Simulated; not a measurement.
**Which way does SnO2 + ZrSe2 ⇌ SnSe2 + ZrO2 run?**

Plane-wave DFT with scalar-relativistic PAW potentials, cutoff 420 eV, Γ-centred meshes chosen by cell and gap, Gaussian smearing with energies taken to zero width. Every cell was relaxed (cell and atoms) in a run of its own, within the symmetry of its start. Functional: PBEsol.

Total energies hold large constants for each element; a whole number of eV per atom of each element is taken off below, which cancels in a balanced reaction.

```csv
compound,lowest structure computed,structures tried,V (Å³/atom),gap on mesh (eV),"E (eV per formula unit, common shift removed)"
SnO2,P4_2/mnm,2,12.17,0.92,-5.5338
ZrSe2,P-3m1,1,24.65,0.09,-4.0850
SnSe2,P-3m1,1,25.89,0.60,-1.2213
ZrO2,P2_1/c,5,11.63,3.59,-10.7722
```

Q: Work out the reaction energy at 0 K.

A: ΔE = E(SnSe2) + E(ZrO2) − E(SnO2) − E(ZrSe2) = -2.375 eV, or -229 kJ per mole of reaction (-396 meV/atom). The right side is lower: Sn takes Se and Zr takes O. Pauling's electronegativities (Zr 1.33, Sn 1.96; O 3.44, Se 2.55) would pair Zr with O, the most ionic bond; the result follows that. All four are computed as solids; where they are solids at ordinary conditions entropy changes little. A lower structure that wasn't tried would shift the value, and mixed crystals may lie lower than either side.

Each cell of SnSe2, ZrSe2 holds layers, and where no dispersion correction was added their binding is poorly described.

Time and hardware: 4 timed runs behind this (PBEsol cell relaxation; inputs of 3 to 12 atoms) took 56 s to 1.9 min of wall time each, on 1 to 4 threads of Arm Neoverse N1 or Arm Neoverse V2. Launch command of the longest: `dft run input.yaml --threads 4 --pin off --max-ram 10240MiB --backend cpu --events-out ev --progress --plain --runs-dir out`. The hosts were shared, so the times are rough. The program was a development build.
